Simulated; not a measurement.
Deforming ThAs

```xyz
2
Lattice="0.0000 2.9860 2.9860 2.9860 0.0000 2.9860 2.9860 2.9860 0.0000" Properties=species:S:1:pos:R:3 pbc="T T T"
Th    0.0000    0.0000    0.0000
As    2.9860    2.9860    2.9860
```

Atom numbers follow the list: Th1, As2.

The cell is COD entry 9008741, as deposited and not checked against the literature; nothing was relaxed.

Spin–orbit coupling is left out, though it moves levels of the heavy atoms by tenths of an eV or more.

The calculation used DFT, PBE, all-electron LAPW, scalar-relativistic.

Settings: a Γ-centred 11×11×11 k mesh, Fermi–Dirac smearing of 0.08 eV, basis error target 1 meV/atom, no spin polarisation.

The unchanged cell is at 2.10 GPa.

In a metal, stresses and small energies carry noise from the k mesh.

x, y and z are the Cartesian axes of the cell as listed; fractional coordinates follow a strain, and an engineering shear is twice the off-diagonal strain component.

With this change (xy engineering shear strain of -3 %), what becomes of the energy and stress?

Energy change +2 meV/atom; stress change (xx, yy, zz, yz, xz, xy) 0.02, 0.02, -0.03, 0.00, 0.00, 0.73 GPa, compression positive.

With this change (z strained by -1 % at fixed volume), what becomes of the energy and stress?

Energy change +3 meV/atom; stress change (xx, yy, zz, yz, xz, xy) -1.15, -1.15, 2.49, 0.00, 0.00, 0.00 GPa, compression positive.

With this change (atom 1 (Th) moved by (0.0849, 0.0849, 0.0000) Å), what becomes of the energy and stress and forces?

Energy change +29 meV/atom; stress change (xx, yy, zz, yz, xz, xy) 0.73, 0.73, -0.03, 0.00, 0.00, -0.25 GPa, compression positive; change of the force on Th1 (-0.674, -0.674, 0.000) eV/Å.

What force constant does this one finite step give for Th1 along its displacement (all its periodic images move with it)?

k = −ΔF·u/|u|² = 7.95 eV/Å², so the force pulls the atom back.

Run times: 4 timed runs behind this (inputs of 2 atoms) took 18 s to 2 min of wall time each, on one thread (processor not recorded). The program was a development build.
